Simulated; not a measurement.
Symmetry broken, then relaxed in ScAl

Computed with DFT PBEsol, scalar-relativistic, plane waves, PAW. Cutoff 420 eV, Γ-centred 10×8×8 k-points, Gaussian smearing of 0.15 eV. No spin polarisation. Energies are free energies at this smearing, counted from the undisturbed cell; pressure is positive in compression.

Reference structure (relaxed at this level; it needn't be the usual structure):

```
CELL_PARAMETERS angstrom
-3.34440 0.00000 0.00000
0.00000 3.34440 3.34440
0.00000 3.34440 -3.34440
ATOMIC_POSITIONS crystal
Sc 0.50000 0.50000 0.00000
Sc 0.50000 0.00000 0.50000
Al 0.00000 0.00000 0.00000
Al 0.00000 0.50000 0.50000
```

The atoms are displaced (Å, in the unstrained cell):

| atom | ux | uy | uz |
| --- | --- | --- | --- |
| Sc1 | -0.017 | 0.088 | 0.060 |
| Sc2 | 0.017 | -0.088 | -0.060 |
| Al3 | -0.022 | -0.031 | -0.084 |
| Al4 | 0.022 | 0.031 | 0.084 |

Cell and atoms are then relaxed.

Question: Does the relaxation return to the undisturbed structure?

Answer: Yes (up to a choice of domain or origin): same space group and volume, and an energy 0.0 meV/atom from it. The disturbance itself cost 77.9 meV/atom. The final space group reads Pm-3m (tolerance 0.05 Å) and the volume changes by 0.03 %.

Final structure:

```
Sc Al
1.0
    -3.34141   -0.00001    0.00000
     0.00001    3.34406    3.34893
     0.00001    3.34398   -3.34885
Sc Al
2 2
Cartesian
  -1.6708 5.0147 -1.6721
  -1.6706 5.0173 1.6722
  -3.3414 0.0030 -0.0017
  0.0000 3.3410 0.0017
```

The relaxation, step by step (energy from the first step; small jumps at an unchanged geometry come where the plane waves are selected anew for the new cell):

```tsv
step	ΔE (meV/atom)	largest force component (eV/Å)	pressure (GPa)
1	0.0	1.546	1.67
2	-41.7	1.085	1.93
3	-77.2	0.009	-0.81
4	-77.8	0.003	-0.04
5	-77.9	0.001	-0.01
6	-77.9	0.001	-0.01
```

Cost: 3 runs of about 5 core-minutes in all, on Intel Xeon Platinum 8259CL (Skylake/Cascade Lake) (shared hosts).